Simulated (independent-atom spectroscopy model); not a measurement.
## Na₂Ti₂Sb₂O: electron backscattering and penetration

Material: Na₂Ti₂Sb₂O, density 4.666 g/cm³ (from a cell in the Crystallography Open Database). Simulated by single-scattering Monte Carlo in a thick homogeneous target (6000 tracks per energy, so values carry statistical noise): Dirac partial-wave elastic cross sections of free atoms and continuous slowing down by the Joy-Luo formula, without straggling or secondary electrons. Tracks are followed down to 3 % of the beam energy or 100 eV, whichever is larger.

Beam tilt 0° from the normal.

```csv
beam (keV),backscatter coefficient,mean exit energy / beam energy,depth holding 99 % of tracks (nm),median deposition depth (nm),radius holding 90 % of exits (nm)
7,0.32,0.71,370,110,190
15,0.33,0.70,1200,380,700
25,0.33,0.72,2900,890,1600
```

Run: 1.4 s of CPU time on 1 thread of Intel(R) Xeon(R) Processor @ 2.60GHz (shared host), peak memory 0.87 GiB.
